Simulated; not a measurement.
# Two states of Rb2CoF6

```
CELL_PARAMETERS angstrom
0.00000 4.22726 4.22726
4.22726 0.00000 4.22726
4.22726 4.22726 0.00000
ATOMIC_POSITIONS crystal
F 0.80500 0.19500 0.19500
F 0.19500 0.80500 0.19500
F 0.19500 0.80500 0.80500
F 0.80500 0.19500 0.80500
F 0.19500 0.19500 0.80500
F 0.80500 0.80500 0.19500
Rb 0.25000 0.25000 0.25000
Rb 0.75000 0.75000 0.75000
Co 0.00000 0.00000 0.00000
```

Method: PBE, with U_eff = 4.55 eV on Co d (atomic projectors); PAW, plane waves to 420 eV, 5×5×5 Γ-centred mesh, cold occupations (width 0.032 eV), atoms fixed.

State A: no moments (no spin polarisation). State B: Co9 up (collinear spin).

Q: Which state is lower, and how do they differ?

A: State B is lower by 84.1 meV an atom at zero smearing.

```tsv
state	free energy (meV/atom)	largest moment in a small sphere (μB)	net moment (μB/cell)	gap on mesh (eV)	pressure (GPa)	largest force (eV/Å)
A	83.9	0.00	0.00	metal	19.8	5.52
B	0.0	0.77	1.00	1.85	20.1	5.59
```

Origin: a database entry at a rescaled volume. Caveats: the state breaks the symmetry of the cell; forces this large suggest misplaced atoms in the database entry; atoms or cell far from equilibrium; gaps of Fe, Co and Ni magnets come out low on these datasets; odd electron count without spin polarisation, so a magnetic state may lie lower; the Fermi level lies in a narrow band between gaps, which spin or distortion may split.

Timing: of two timed runs behind this (inputs of 9 atoms), the shorter needed 2.1 min of wall time and the longer 2.5 min, on 2 threads (processor not recorded). The program was a development build.
